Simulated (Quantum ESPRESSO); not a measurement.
LiSi:

```
Si Li
1.0
     0.00000    3.11061    3.11061
     3.11061    0.00000    3.11061
     3.11061    3.11061    0.00000
Si Li
2 2
Direct
  0.50000 0.50000 0.50000
  0.75000 0.75000 0.75000
  0.25000 0.25000 0.25000
  0.00000 0.00000 0.00000
```

The cell comes from a database or a generator and needn't be the stable form of this composition.

```yaml
Program: Quantum ESPRESSO 7.5
Task: single point
Functional: PBE
Potentials_or_basis: SSSP 1.3 efficiency PBE
Cutoff: 748 eV
Density_cutoff: 5987 eV
k_mesh: 7 × 7 × 7
Occupations: fermi-dirac, width 0.05 eV
Spin: no spin polarisation
```

On this cell: pressure -0.1 GPa; largest force zero by symmetry; band gap on the k mesh none (metal or under the smearing width).

The same run follows on a disturbed copy (atoms moved at random, drawn with an rms of 0.05 Å):

```
Si Li
1.0
     0.00000    3.11061    3.11061
     3.11061    0.00000    3.11061
     3.11061    3.11061    0.00000
Si Li
2 2
Direct
  0.52486 0.49130 0.47061
  0.75996 0.75091 0.74033
  0.26223 0.25140 0.23723
  0.00032 0.99107 0.00249
```

What does the disturbed cell give?

The energy (extrapolated to zero smearing) moves by +0.3 meV/atom; pressure -0.1 GPa; largest force 0.188 eV/Å; band gap on the k mesh none (metal or under the smearing width).

Forces on the atoms (eV/Å):
```
Si  -0.029 -0.044  0.051
Si   0.132  0.057 -0.121
Li  -0.101 -0.011 -0.049
Li  -0.002 -0.002  0.119
```

Stress tensor (GPa, compression positive):
```
 0.14  0.14 -0.04
 0.14 -0.23  0.06
-0.04  0.06 -0.30
```

Time and hardware: of two timed runs behind this (PBE single point; inputs of 4 atoms), the shorter took 23 s of wall time and the longer 96 s, on one thread of Intel Xeon Platinum 8488C (Sapphire Rapids). Launch command of the longer: `OMP_NUM_THREADS=1 pw.x -in pw.in > pw.out`. The hosts were shared, so the times are rough.
